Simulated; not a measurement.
Rough cost of magnetic runs on MnSe (Fm-3m), 1 thread of Arm Neoverse V2, on a shared host.

```yaml
crystal:
  lattice:
    - [0.00000, 2.72000, 2.72000]
    - [2.72000, 0.00000, 2.72000]
    - [2.72000, 2.72000, 0.00000]
  atoms:
    - { symbol: Mn, position: [0.00000, 0.00000, 0.00000] }
    - { symbol: Se, position: [0.50000, 0.50000, 0.50000] }
```

```json
{"run": "PAW: total moment held at 4.03 μB", "functional, mesh": "PBE, 11×11×11", "k points solved": "56", "bands": "22", "iterations": "10", "wall time (s)": "5.6", "peak memory (GiB)": "0.36"}
{"run": "LAPW: no spin polarisation", "functional, mesh": "PBE, 11×11×11", "k points solved": "56", "bands": "24", "iterations": "11", "wall time (s)": "16", "peak memory (GiB)": "0.37"}
{"run": "LAPW: field of 3000 T on the spins", "functional, mesh": "PBE, 11×11×11", "k points solved": "56", "bands": "26", "iterations": "16", "wall time (s)": "37", "peak memory (GiB)": "0.5"}
{"run": "PAW: total moment held at 1.19 μB", "functional, mesh": "PBE, 11×11×11", "k points solved": "56", "bands": "21", "iterations": "14", "wall time (s)": "7.9", "peak memory (GiB)": "0.36"}
{"run": "PAW: total moment held at 3.32 μB", "functional, mesh": "PBE, 11×11×11", "k points solved": "56", "bands": "22", "iterations": "10", "wall time (s)": "7.4", "peak memory (GiB)": "0.36"}
{"run": "LAPW: field of 1000 T on the spins", "functional, mesh": "PBE, 11×11×11", "k points solved": "56", "bands": "26", "iterations": "13", "wall time (s)": "32", "peak memory (GiB)": "0.5"}
{"run": "PAW: free moments from the typed start", "functional, mesh": "PBE, 11×11×11", "k points solved": "56", "bands": "22", "iterations": "12", "wall time (s)": "8.9", "peak memory (GiB)": "0.36"}
{"run": "LAPW: total moment held at 1.19 μB", "functional, mesh": "PBE, 11×11×11", "k points solved": "56", "bands": "25", "iterations": "18", "wall time (s)": "43", "peak memory (GiB)": "0.49"}
{"run": "PAW: total moment held at 5.69 μB", "functional, mesh": "PBE, 11×11×11", "k points solved": "56", "bands": "23", "iterations": "10", "wall time (s)": "5.7", "peak memory (GiB)": "0.36"}
```

(1) Roughly how much dearer is an iteration by LAPW than by PAW among the runs with the first row's mesh and spin treatment (collinear)?

Results:

(1) About 4 times (medians of wall time over iterations; times from a shared host are rough).
